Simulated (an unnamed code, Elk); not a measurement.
Band table of AlN

```
CELL_PARAMETERS angstrom
0.00000 1.97800 1.97800
1.97800 0.00000 1.97800
1.97800 1.97800 0.00000
ATOMIC_POSITIONS crystal
Al 0.00000 0.00000 0.00000
N 0.50000 0.50000 0.50000
```

Atoms are numbered in the order listed.

The cell comes from COD entry 1523095, which wasn't checked; take it as a given geometry.

The calculation used DFT, TB-mBJ exchange potential with LDA correlation, all-electron APW+lo, Dirac cores, scalar-relativistic bands (Elk 11.2.3 with local patches).

Settings: a Γ-centred 10×10×10 k mesh, Fermi–Dirac smearing of 0.0272 eV, R·Kmax = 8 on the mean sphere radius, lmax = 10, no spin polarisation; Elk's stock basis has no local orbital for empty d or f shells, so empty levels can lie too high; the energy settled, though the test on the potential was never met; the unnamed code's LAPW agrees with Elk's plain run of this crystal within 0.15 eV in the gap (where the two part, Elk's levels and gaps are left out).

Path points, in fractions of the reciprocal vectors: Γ (0.000, 0.000, 0.000), X (0.500, 0.000, 0.500), U (0.625, 0.250, 0.625), K (0.375, 0.375, 0.750), L (0.500, 0.500, 0.500), W (0.500, 0.250, 0.750). Levels in eV from the valence-band top; bands 4 to 9, counted from the lowest band of the run. The gap is 6.72 eV, indirect from Γ to X (0.5, 0, 0.5).

```
# k(1/Å) point b4 b5 b6 b7 b8 b9
0.000 Γ -18.39 0.00 0.00 0.00 7.88 14.22
0.318 - -18.12 -0.89 -0.37 -0.37 8.72 12.48
0.635 - -17.33 -2.79 -1.20 -1.20 10.07 10.13
0.953 - -16.16 -4.86 -2.04 -2.04 8.23 9.12
1.271 - -14.91 -6.62 -2.62 -2.62 7.10 7.44
1.588 X -14.30 -7.39 -2.83 -2.83 6.72 6.81
1.775 - -14.28 -7.29 -3.29 -2.77 6.89 7.46
1.963 - -14.25 -7.00 -4.31 -2.61 7.24 9.16
2.150 U -14.29 -6.52 -5.35 -2.35 7.81 11.21
2.393 - -14.33 -6.36 -5.39 -2.64 8.83 11.89
2.636 - -14.35 -6.37 -5.13 -3.03 10.28 11.69
2.879 - -14.33 -6.36 -5.39 -2.64 8.83 11.89
3.122 K -14.29 -6.52 -5.35 -2.35 7.81 11.21
3.459 - -14.80 -6.25 -5.22 -1.70 9.27 13.25
3.796 - -15.96 -5.47 -3.51 -0.98 10.64 12.05
4.133 - -17.21 -3.54 -1.75 -0.41 10.10 11.68
4.470 - -18.09 -1.25 -0.45 -0.09 8.74 12.75
4.807 Γ -18.39 0.00 0.00 0.00 7.88 14.22
5.082 - -18.19 -0.97 -0.13 -0.13 8.46 13.20
5.357 - -17.59 -3.10 -0.45 -0.45 8.98 12.80
5.632 - -16.69 -5.44 -0.81 -0.81 8.49 13.99
5.907 - -15.72 -7.38 -1.07 -1.07 7.99 13.26
6.183 L -15.24 -8.20 -1.17 -1.17 7.81 13.00
6.463 - -15.10 -7.97 -2.03 -1.37 8.65 11.99
6.744 - -14.76 -7.32 -3.71 -2.01 10.20 10.72
7.025 - -14.35 -6.37 -5.13 -3.03 10.28 11.69
7.306 W -14.16 -5.69 -5.69 -3.76 10.34 12.63
7.570 - -14.19 -6.61 -4.52 -3.54 9.12 9.92
7.835 - -14.26 -7.19 -3.37 -3.08 7.49 7.65
8.100 X -14.30 -7.39 -2.83 -2.83 6.72 6.81
```

Cost (inputs of 2 atoms): wall time on one thread of Arm Neoverse V2 (where recorded): unnamed code, 7.7 s. Time covers all that its run computed. Some hosts were shared, and the unnamed code was a development build.
